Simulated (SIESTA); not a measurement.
# SnS2 (Berndtite-2T) under changes of volume

One of the cells (22.432 Å³/atom); the others are scaled copies at fixed shape and fractional positions:

```
Sn S
1.0
     3.63900    0.00000    0.00000
    -1.81950    3.15147    0.00000
     0.00000    0.00000    5.86800
Sn S
1 2
Direct
  0.00000 0.00000 0.00000
  0.66667 0.33333 0.75000
  0.33333 0.66667 0.25000
```

- Program: SIESTA 5.4.2
- Functional: xPBE
- Potentials or basis: PseudoDojo 0.4 standard (PBE files)
- Basis: DZP (energy shift 0.002 Ry)
- Grid cutoff: 500 Ry
- Energy shift: 0.002 Ry
- k mesh: 8 × 8 × 5
- Occupations: fermi-dirac, width 0.05 eV
- Spin: no spin polarisation

```csv
volume (Å³/atom),energy over the lowest point (meV/atom),pressure (GPa),gap on the mesh (eV),largest force (eV/Å)
21.086,128.01,14.3,1.60,1.537
21.535,91.76,11.7,1.55,1.269
21.983,62.38,9.4,1.50,1.027
22.432,39.02,7.3,1.46,0.803
22.880,21.24,5.4,1.42,0.592
23.329,?,?,?,?
23.778,0.00,2.3,1.33,0.221
```

What does the run at 23.329 Å³/atom give?

Energy over the lowest point 8.41 meV/atom; pressure 3.8 GPa; gap on the mesh 1.37 eV; largest force 0.397 eV/Å.

Worked out: A Birch-Murnaghan fit of order 3 (a polynomial in V^(-2/3)) to the other rows has no minimum within the range. It gives 8.37 meV/atom at 23.329 Å³/atom, against the run's 8.41, and -dE/dV = 3.8 GPa, against 3.8. A straight line through the other rows of the gap, of slope -2.22 eV per unit of ln V, gives 1.37 eV, against the run's 1.37.

Energies are extrapolated to zero smearing.

Caveats: semicore shells carry a single zeta, which can move pressures by several GPa and volumes by a few percent; the potentials were made for another functional, which shifts forces and pressure; spin-orbit coupling is left out, which moves the levels of the heavy elements; an odd mesh through Γ misses points on the zone boundary, where band edges often lie; the basis of atomic orbitals isn't converged, which shifts pressures, moduli and gaps.

Run times: 7 timed runs behind this (xPBE single point; inputs of 3 atoms) took 35 to 41 s of wall time each (median 37 s), on one thread of Arm Neoverse V1. Launch command of the longest: `siesta < SnS2.fdf > SnS2.out 2>&1`. The hosts were shared with other jobs, which can slow a run.
